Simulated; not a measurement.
GdGe:

```xyz
4
Lattice="2.1467 -5.4359 0.0000 2.1467 5.4359 0.0000 0.0000 0.0000 4.0018" Properties=species:S:1:pos:R:3 pbc="T T T"
Gd    2.1467   -3.9043    1.0005
Gd    2.1467    3.9043    3.0014
Ge    2.1467   -0.8746    1.0005
Ge    2.1467    0.8746    3.0014
```

The cell comes from a database or a generator and needn't be the stable form of this composition.

* Program: an electronic-structure code
* Task: single point
* Functional: PBE
* Potentials or basis: built-in PAW
* Cutoff: 420 eV (not typed: the program's choice for these potentials)
* k mesh: 7 × 7 × 7
* Occupations: fermi-dirac, width 0.05 eV
* Spin: collinear spin, ferromagnetic start
* Starting moments: [7.0, 7.0, 0.0, 0.0] μB

On this cell: pressure 1.0 GPa; largest force 0.120 eV/Å; net moment 14.63 μB per cell; site moments Gd +7.06; Ge -0.03 μB; band gap on the k mesh none (metal or under the smearing width).

The same run follows on a disturbed copy (atoms moved at random, drawn with an rms of 0.05 Å):

```xyz
4
Lattice="2.1467 -5.4359 0.0000 2.1467 5.4359 0.0000 0.0000 0.0000 4.0018" Properties=species:S:1:pos:R:3 pbc="T T T"
Gd    2.1706   -3.8821    1.0011
Gd    2.1064    3.8732    3.0068
Ge    2.1481   -0.8761    1.0008
Ge    2.1893    0.9040    3.0078
```

Q: What does the disturbed cell give?

A: The energy (extrapolated to zero smearing) moves by +5.3 meV/atom; pressure 1.0 GPa; largest force 0.501 eV/Å; net moment 14.63 μB per cell; site moments Gd +7.06; Ge -0.03 μB; band gap on the k mesh none (metal or under the smearing width).

Forces in eV/Å, atoms in the order of the input:
```
Gd  -0.025 -0.245  0.029
Gd   0.339  0.368 -0.025
Ge  -0.166  0.029  0.029
Ge  -0.148 -0.151 -0.032
```

Stress tensor (GPa, compression positive):
```
 1.13 -0.22 -0.01
-0.22  0.93  0.02
-0.01  0.02  0.85
```

Caveats: spin-orbit coupling is left out, which moves the levels of the heavy elements; without U or exact exchange the f levels are misplaced, which can close gaps and shift moments and volumes.

Cost: of two timed runs behind this (PBE single point; inputs of 4 atoms), the shorter needed 22 s of wall time and the longer 2.8 min, on 2 threads of AMD EPYC 7B13 (Zen 3). Launch command: `dft run input.yaml --threads 2 --pin off --max-ram 5120MiB --backend cpu --events-out ev --progress --plain --runs-dir out`. The hosts were shared, so the times are rough. The program was a development build.
